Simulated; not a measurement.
## A series in volume scale on ScAg

All results are calculated. Periodic Kohn-Sham DFT of a crystal at fixed atoms, scaled to volume_scale times the given cell; pressure positive in compression, energy less spherical unpolarised free atoms, largest_vzz the field gradient of largest size among the nuclei.

The cell before it is scaled or strained (space group Pm-3m, No. 221):
```
ScAg
1.0
      3.4120     0.0000     0.0000
      0.0000     3.4120     0.0000
      0.0000     0.0000     3.4120
Sc Ag
1 1
Direct
  0.50000 0.50000 0.50000
  0.00000 0.00000 0.00000
```

Settings of every row: method all-electron LAPW; functional PBE; relativity scalar; k mesh 12x12x12; filling fermi-dirac; smearing width 0.03 eV; basis error target 1 meV/atom; nucleus gaussian.

Atom start moment: 0 on all atoms.

```
row  volume scale  V (Å³/atom)  energy less free atoms (eV/atom)  pressure (GPa)
  1          0.96       19.066                           -3.9094           5.894
  2          0.98       19.464                           -3.9213           3.772
  3             1       19.861                                 ?               ?
  4          1.02       20.258                           -3.9307           0.165
  5          1.04       20.655                           -3.9292          -1.363
```

Question: what energy less free atoms and pressure should row 3 give?

Worked fit of energy less free atoms. Take u = (V_r/V)^(2/3) − 1 with V_r = 19.861 Å³ an atom, which is twice the finite (Eulerian) strain; such expansions in the strain, on which the Birch-Murnaghan equation of state is built, carry the rest volume and the bulk modulus. The shown rows have u = 0.02761, 0.01355, -0.01311, -0.02579. Least squares give energy less free atoms = −3.92822 + 0.3485 × u + 12.05 × u² eV/atom; a straight line predicts inner rows, each left out in turn, worse (root mean square 0.005 against 4.2e-05 eV/atom). All shown rows lie on it to the printed digit. Its lowest point lies at u = -0.0145, or V = 20.3 Å³ an atom, and the curvature there gives the bulk modulus at fixed shape and fractions, B = (4/9)(1 + u)² E″(u)/V = 82.1 GPa. The withheld row has u = 0, so the fit gives −3.92822 + 0.3485 × (0) + 12.05 × (0)² = -3.9282 eV/atom.

The calculation gave -3.9283 eV/atom. The fit lies 0.0001 eV/atom (0.47 % of the column's range) above it, one unit of the last digit.

Worked fit of pressure. Take u = (V_r/V)^(2/3) − 1 with V_r = 19.861 Å³ an atom, which is twice the finite (Eulerian) strain; such expansions in the strain, on which the Birch-Murnaghan equation of state is built, carry the rest volume and the bulk modulus. The shown rows have u = 0.02761, 0.01355, -0.01311, -0.02579. Least squares give pressure = 1.8712 + 135.191 × u + 380.2 × u² GPa; a straight line predicts inner rows, each left out in turn, worse (root mean square 0.16 against 0.0021 GPa). The rows lie off it by 0.000, -0.001, 0.001, -0.001. The pressure vanishes at u = -0.0144, or V = 20.3 Å³ an atom, and there the bulk modulus at fixed shape and fractions is B = −V dP/dV = (2/3)(1 + u) dP/du = 81.6 GPa. The withheld row has u = 0, so the fit gives 1.8712 + 135.191 × (0) + 380.2 × (0)² = 1.871 GPa.

The calculation gave 1.87 GPa. The fit lies 0.001 GPa (0.014 % of the column's range) above it, one unit of the last digit.

Time and hardware: 5 timed runs behind this (inputs of 2 atoms) needed 8.4 to 12 s of wall time each (median 9.3 s), on one thread (processor not recorded). The program was a development build.
